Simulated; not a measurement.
## Strain and the gap of BaCu₂S₂ (I4/mmm)

A 5-atom cell of BaCu₂S₂ (I4/mmm) from a materials database, relaxed with r2SCAN. Space group I4/mmm (No. 139), tetragonal; conventional cell a = 3.888 Å, c = 12.641 Å, 19.11 Å³ an atom. Around Ba lie 8 S at 3.27 Å; around Cu lie 4 S at 2.39 Å; around S lie 4 Cu at 2.39 Å and 4 Ba at 3.27 Å.

The axes x, y and z are those of this cell:
```
Ba Cu S
1.0
    -1.94410    1.94410    6.32051
     1.94410   -1.94410    6.32051
     1.94410    1.94410   -6.32051
Ba Cu S
1 2 2
Direct
  0.00000 0.00000 0.00000
  0.75000 0.25000 0.50000
  0.25000 0.75000 0.50000
  0.64016 0.64016 0.00000
  0.35984 0.35984 0.00000
```

Unstrained: PBE gives a direct gap of 0.522 eV at Γ. The r2SCAN gap is direct at Γ: 0.739 eV. The HSE06 gap is direct at Γ: 1.444 eV. Meshes: PBE 10×10×10, r2SCAN 10×10×10, HSE06 6×6×6. Strains are changes of length per length. After each strain the atoms were relaxed again with r2SCAN in this cell and within any symmetry left, so distortions that break it or need a larger cell weren't tested; points keep the names that they have in the unstrained zone. (Simulation; spin polarisation is off.)

Changes of the least gap in eV (an overlap counts as a negative gap):

| strain | volume change (%) | space group | PBE | r2SCAN | HSE06 | energy rise, r2SCAN (meV/atom) |
| --- | --- | --- | --- | --- | --- | --- |
| uniaxial -5.11 % along x | -5.1 | Immm | -0.218 | -0.204 | -0.227 | 23.5 |
| isotropic +3.96 % on every length | +12.4 | I4/mmm | +0.135 | +0.124 | +0.125 | 52.9 |
| epitaxial -2.91 % in the xy plane, free normal strain +2.44 % | -3.4 | I4/mmm | -0.116 | -0.108 | -0.102 | 13.7 |

Uniaxial -5.11 % along x, other directions held. HSE06: the gap goes from 1.444 to 1.217 eV (-0.227 eV); with r2SCAN the top three valence levels at Γ, grouped 2+1 from the top over 82 meV, become 1+1+1 over 392 meV. Stress change with r2SCAN, compression positive: xx +8.02, yy +1.81, zz +2.99 GPa.

Isotropic +3.96 % on every length. HSE06: the gap goes from 1.444 to 1.569 eV (+0.125 eV); with r2SCAN the top three valence levels at Γ, grouped 2+1 from the top over 82 meV, become 2+1 over 20 meV. Stress change with r2SCAN, compression positive: xx -6.36, yy -6.36, zz -6.52 GPa. For HSE06, dE_g/d ln V = 1.1 eV over this step.

Epitaxial -2.91 % in the xy plane, free normal strain +2.44 %. HSE06: the gap goes from 1.444 to 1.342 eV (-0.102 eV); with r2SCAN the top three valence levels at Γ, grouped 2+1 from the top over 82 meV, become 2+1 over 506 meV. Stress change with r2SCAN, compression positive: xx +4.15, yy +4.15, zz +0.01 GPa.

Spin-orbit coupling is left out.

The splittings at Γ are without spin-orbit coupling, which regroups them where it is of like size.

Wall times with 5 atoms in the input: PBE single point (4 runs), 7.2 to 12 s each; r2SCAN single point (4 runs), 16 to 26 s each; HSE06 single point (4 runs), 4.4 to 5.5 min each. They ran on 4 threads of Arm Neoverse V1. Launch command: `dft run input.yaml --threads 4 --pin off --max-ram 4608MiB --backend cpu --events-out ev --progress --plain --runs-dir out`. The times give a sense of scale, and aren't a controlled comparison. The hosts were shared with other jobs. The program was a development build.
